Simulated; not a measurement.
Start of a relaxation, (001) slab as cut from the bulk (YAl$_{2}$Si$_{2}$, P-3m1 (No. 164), (0 0 1) face):

```yaml
crystal:
  lattice:
    - [4.20489, 0.00000, 0.00000]
    - [-2.10244, 3.64154, 0.00000]
    - [0.00000, 0.00000, 26.25179]
  atoms:
    - { symbol: Al, position: [0.33333, 0.66667, 0.28569] }
    - { symbol: Si, position: [0.66667, 0.33333, 0.30963] }
    - { symbol: Y, position: [0.00000, 0.00000, 0.37471] }
    - { symbol: Si, position: [0.33333, 0.66667, 0.43978] }
    - { symbol: Al, position: [0.66667, 0.33333, 0.46372] }
    - { symbol: Al, position: [0.33333, 0.66667, 0.53628] }
    - { symbol: Si, position: [0.66667, 0.33333, 0.56022] }
    - { symbol: Y, position: [0.00000, 0.00000, 0.62529] }
    - { symbol: Si, position: [0.33333, 0.66667, 0.69037] }
    - { symbol: Al, position: [0.66667, 0.33333, 0.71431] }
```

The calculation used DFT PBE, scalar-relativistic, plane waves, PAW. Cutoff 420 eV; k points 9×9×1 on the computed 10-atom cell (Γ-centred); Gaussian smearing, width 0.10 eV; no spin polarisation. The cell repeats along c with a dipole correction in the vacuum.

All atoms are free. The cell is fixed. Force threshold 0.02 eV/Å.

```
step E − E_final (eV) largest force (eV/Å)
   1             0.147                 0.626
   2             0.047                 0.300
   3             0.001                 0.046
   4             0.000                 0.010
```

(1) What is the final structure?

Answers

(1)
```
CELL_PARAMETERS angstrom
4.20489 0.00000 0.00000
-2.10244 3.64154 0.00000
0.00000 0.00000 26.25179
ATOMIC_POSITIONS crystal
Al 0.33333 0.66667 0.28959
Si 0.66667 0.33333 0.30207
Y 0.00000 0.00000 0.37501
Si 0.33333 0.66667 0.43954
Al 0.66667 0.33333 0.46365
Al 0.33333 0.66667 0.53635
Si 0.66667 0.33333 0.56046
Y 0.00000 0.00000 0.62499
Si 0.33333 0.66667 0.69793
Al 0.66667 0.33333 0.71041
```

Wall time of the runs: PBE relaxation (10 atoms), 61 s on one thread (processor not recorded); PBE cell relaxation (5 atoms), 2.1 min on one thread of Intel Xeon at 2.5 GHz (Skylake/Cascade Lake). Launch command of the longer: `dft run input.yaml --threads 1 --pin off --max-ram 2560MiB --backend cpu --events-out ev --progress --plain --runs-dir out`. This isn't a like-for-like benchmark. Some hosts were shared, and the program was a development build.
